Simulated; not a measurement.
Write the native input for the program that does the following.

```
Task                : relaxation of cell and atoms
Functional          : BLYP
Dispersion          : D4
Potentials or basis : built-in PAW
Cutoff              : 420 eV (not typed: the program's choice for these potentials)
k mesh              : 6 × 6 × 6
Occupations         : fermi-dirac, width 0.05 eV
Spin                : no spin polarisation
```

Crystal: IrO2.

```xyz
12
Lattice="4.9034 0.0000 0.0000 0.0000 4.9034 0.0000 0.0000 0.0000 4.9034" Properties=species:S:1:pos:R:3 pbc="T T T"
Ir    0.0000    0.0000    0.0000
Ir    0.0000    2.4517    2.4517
Ir    2.4517    0.0000    2.4517
Ir    2.4517    2.4517    0.0000
O     1.7155    1.7155    1.7155
O     3.1879    4.1672    0.7362
O     0.7362    3.1879    4.1672
O     4.1672    0.7362    3.1879
O     3.1879    3.1879    3.1879
O     1.7155    0.7362    4.1672
O     4.1672    1.7155    0.7362
O     0.7362    4.1672    1.7155
```

Measurements of this composition are mostly on another form, of space group No. 136.

These files were run (other wordings do the same):

input.yaml

```yaml
crystal:
  lattice:
    - [4.9033745779, 0.0, 0.0]
    - [0.0, 4.9033745779, 0.0]
    - [0.0, 0.0, 4.9033745779]
  atoms:
    - { symbol: Ir, position: [0.0, 0.0, 0.0] }
    - { symbol: Ir, position: [0.0, 0.5, 0.5] }
    - { symbol: Ir, position: [0.5, 0.0, 0.5] }
    - { symbol: Ir, position: [0.5, 0.5, 0.0] }
    - { symbol: O, position: [0.34986536, 0.34986536, 0.34986536] }
    - { symbol: O, position: [0.65013464, 0.84986536, 0.15013464] }
    - { symbol: O, position: [0.15013464, 0.65013464, 0.84986536] }
    - { symbol: O, position: [0.84986536, 0.15013464, 0.65013464] }
    - { symbol: O, position: [0.65013464, 0.65013464, 0.65013464] }
    - { symbol: O, position: [0.34986536, 0.15013464, 0.84986536] }
    - { symbol: O, position: [0.84986536, 0.34986536, 0.15013464] }
    - { symbol: O, position: [0.15013464, 0.84986536, 0.34986536] }
hamiltonian:
  xc: blyp
  pseudopotentials: { kind: paw }
  dispersion: d4
kpoints:
  mp_grid: { grid: [6, 6, 6] }
scf:
  occupations: { method: fermi_dirac, width: 0.05 }
output:
  forces: true
  stress: true
  eigenvalues: true
relax:
  f_tol: 0.01
  max_steps: 40
  cell: { stress_tol: 0.05 }
```

Potentials or basis: built-in PAW.

Run with:

```sh
$ dft run input.yaml --threads 4 --pin off --max-ram 11264MiB --backend cpu --events-out ev --progress --plain --runs-dir out
```

Results of the run:

```yaml
Relaxed_volume: 9.98 Å³/atom
Relaxed_cell: a = 4.929 Å, b = 4.929 Å, c = 4.929 Å, α = 90.00°, β = 90.00°, γ = 90.00°
Space_group_after_relaxing_to_0.05_Å: Pa-3 (No. 205)
Energy_gained_by_relaxing: 2.3 meV/atom
Ionic_steps: 6
Pressure_after_relaxing: 0.0 GPa
Band_gap_on_the_k_mesh: none (metal or under the smearing width)
```

Caveat: the plane-wave basis is chosen anew once the cell has moved, so the energies of steps on either side of that aren't comparable; the pressure holds a Pulay correction of +1.0 GPa for the finite cutoff; pairwise dispersion overbinds metals, which lowers pressure and volume; the PAW data sets come from PBE, with cores solved anew for the run's functional, which leaves a small shift of forces and pressure.

It took 26 s on 4 threads of Arm Neoverse V1, with other jobs on the host, peak memory 0.58 GiB.
